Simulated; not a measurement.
All numbers below come from DFT PBE, scalar-relativistic, plane waves, PAW. Settings: cutoff 420 eV, Γ-centred meshes spaced at most about 0.3 Å⁻¹, and about 0.25 Å⁻¹ or finer for metals (2π included), Gaussian smearing. No spin polarisation.

Temperature and zero-point effects are left out.

Task: Which of these relaxed structures of SiNi is the lowest in energy?
A.

```
CELL_PARAMETERS angstrom
1.33915 0.77316 3.71900
-1.33915 0.77316 3.71900
0.00000 -1.54632 3.71900
ATOMIC_POSITIONS crystal
Si 0.50000 0.50000 0.50000
Ni 0.00000 0.00000 0.00000
```

B.

```
CELL_PARAMETERS angstrom
2.63766 0.00000 0.00000
0.00000 2.63766 0.00000
0.00000 0.00000 3.27280
ATOMIC_POSITIONS crystal
Si 0.50000 0.50000 0.50000
Ni 0.00000 0.00000 0.00000
```

C.

```
CELL_PARAMETERS angstrom
0.00000 2.57462 2.57462
2.57462 0.00000 2.57462
2.57462 2.57462 0.00000
ATOMIC_POSITIONS crystal
Si 0.75000 0.75000 0.75000
Ni 0.00000 0.00000 0.00000
```

D.

```
CELL_PARAMETERS angstrom
5.15409 0.00000 0.00000
0.00000 3.37549 0.00000
0.00000 0.00000 5.61971
ATOMIC_POSITIONS crystal
Si 0.32125 0.75000 0.08408
Si 0.17875 0.25000 0.58408
Si 0.82125 0.75000 0.41592
Si 0.67875 0.25000 0.91592
Ni 0.00822 0.25000 0.18849
Ni 0.49178 0.75000 0.68849
Ni 0.50822 0.25000 0.31151
Ni 0.99178 0.75000 0.81151
```

E.

```
CELL_PARAMETERS angstrom
0.00000 2.37013 2.37013
2.37013 0.00000 2.37013
2.37013 2.37013 0.00000
ATOMIC_POSITIONS crystal
Si 0.00000 0.00000 0.00000
Ni 0.50000 0.50000 0.50000
```

Result: D. The next of these, A, lies 166 meV/atom higher. Forms: D MnP type, Pnma; A CuPt (L1_1) type, R-3m; B CuAu (L1_0) type, P4/mmm; E rock salt type, Fm-3m; C zinc blende type, F-43m. Counting Si atoms around Ni (those within 1.25 times the shortest such distance or 1.15 times the sum of covalent radii, 1.27 where that leaves under three): D has Ni 6; A has Ni 6; B has Ni 8; E has Ni 6; C has Ni 4. Origin: A, B, C and E, invented; D, reached from a measured cell (COD), among other starts.

A magnetic state wasn't ruled out in cells without spin, among them Pnma, R-3m, P4/mmm, F-43m. Cells relaxed within their symmetry can be saddle points. Some candidate types were left out of the draw beforehand, so a known form may be missing.
